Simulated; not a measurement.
Geometry optimisation: input, command and trajectory.

```yaml
crystal:
  lattice:
    - [3.6741087693, 0.0, 0.0]
    - [0.0, 3.6741087693, 0.0]
    - [0.0, 0.0, 3.9190493539]
  atoms:
    - { symbol: W, position: [0.0, 0.0, 0.0] }
    - { symbol: O, position: [0.0, 0.0, 0.5] }
    - { symbol: O, position: [0.0, 0.5, 0.0] }
    - { symbol: O, position: [0.5, 0.0, 0.0] }
basis:
  ecutwfc: 420
kpoints:
  mp_grid: { grid: [8, 8, 8] }
hamiltonian:
  xc: pbe
  hubbard: { sites: [{ species: W, l: d, u_eff: 6.2 }] }
scf:
  occupations: { method: gaussian, width: 0.02 }
output:
  forces: true
  stress: true
  eigenvalues: true
relax:
  adjacent_minimum: "off"
  f_tol: 0.008
  max_steps: 40
  cell: { stress_tol: 0.015, fix: [a, b, gamma] }
```

```bash
dft run input.yaml --threads 1 --pin off --max-ram 2560MiB --backend cpu --events-out ev --progress --plain --runs-dir out
```

Computed with DFT PBE+U, scalar-relativistic, plane waves, PAW.

Of 6 frames 5 are shown, positions in Å and forces in eV/Å; the SCF threshold varies from step to step. Steps run on the plane waves of an earlier cell, with a Pulay correction in the pressure. The basis is chosen afresh for the last frame, the zero of the energies, and at times for earlier ones too; energy and pressure step there, also at an unchanged geometry.

```xyz
4
Lattice="3.6741 0.0000 0.0000 0.0000 3.6741 0.0000 0.0000 0.0000 3.9190" Properties=species:S:1:pos:R:3:forces:R:3 pbc="T T T" step=1 free_energy_over_end_meV_per_atom=7.59 pressure_GPa=17.84
W     0.0000    0.0000    0.0000    0.0000    0.0000    0.0000
O     0.0000    0.0000    1.9595    0.0000    0.0000    0.0000
O     0.0000    1.8371    0.0000    0.0000    0.0000    0.0000
O     1.8371    0.0000    0.0000    0.0000    0.0000    0.0000
4
Lattice="3.6741 0.0000 0.0000 0.0000 3.6741 0.0000 0.0000 0.0000 3.8534" Properties=species:S:1:pos:R:3:forces:R:3 pbc="T T T" step=2 free_energy_over_end_meV_per_atom=-0.78 pressure_GPa=22.21
W     0.0000    0.0000    0.0000    0.0000    0.0000    0.0000
O     0.0000    0.0000    1.9267    0.0000    0.0000    0.0000
O     0.0000    1.8371    0.0000    0.0000    0.0000    0.0000
O     1.8371    0.0000    0.0000    0.0000    0.0000    0.0000
4
Lattice="3.6741 0.0000 0.0000 0.0000 3.6741 0.0000 0.0000 0.0000 3.8526" Properties=species:S:1:pos:R:3:forces:R:3 pbc="T T T" step=3 free_energy_over_end_meV_per_atom=-0.79 pressure_GPa=22.27
W     0.0000    0.0000    0.0000    0.0000    0.0000    0.0000
O     0.0000    0.0000    1.9263    0.0000    0.0000    0.0000
O     0.0000    1.8371    0.0000    0.0000    0.0000    0.0000
O     1.8371    0.0000    0.0000    0.0000    0.0000    0.0000
4
Lattice="3.6741 0.0000 0.0000 0.0000 3.6741 0.0000 0.0000 0.0000 3.8526" Properties=species:S:1:pos:R:3:forces:R:3 pbc="T T T" step=4 free_energy_over_end_meV_per_atom=0.00 pressure_GPa=22.16
W     0.0000    0.0000    0.0000    0.0000    0.0000    0.0000
O     0.0000    0.0000    1.9263    0.0000    0.0000    0.0000
O     0.0000    1.8371    0.0000    0.0000    0.0000    0.0000
O     1.8371    0.0000    0.0000    0.0000    0.0000    0.0000
4
Lattice="3.6741 0.0000 0.0000 0.0000 3.6741 0.0000 0.0000 0.0000 3.8514" Properties=species:S:1:pos:R:3:forces:R:3 pbc="T T T" step=6 free_energy_over_end_meV_per_atom=0.00 pressure_GPa=22.24
W     0.0000    0.0000    0.0000    0.0000    0.0000    0.0000
O     0.0000    0.0000    1.9257    0.0000    0.0000    0.0000
O     0.0000    1.8371    0.0000    0.0000    0.0000    0.0000
O     1.8371    0.0000    0.0000    0.0000    0.0000    0.0000
```

The run took 30 s on 1 thread of Intel(R) Xeon(R) Platinum 8488C (Sapphire Rapids) (shared host), peak memory 0.48 GiB.

Spin–orbit coupling is left out, which can shift energies with elements as heavy as these.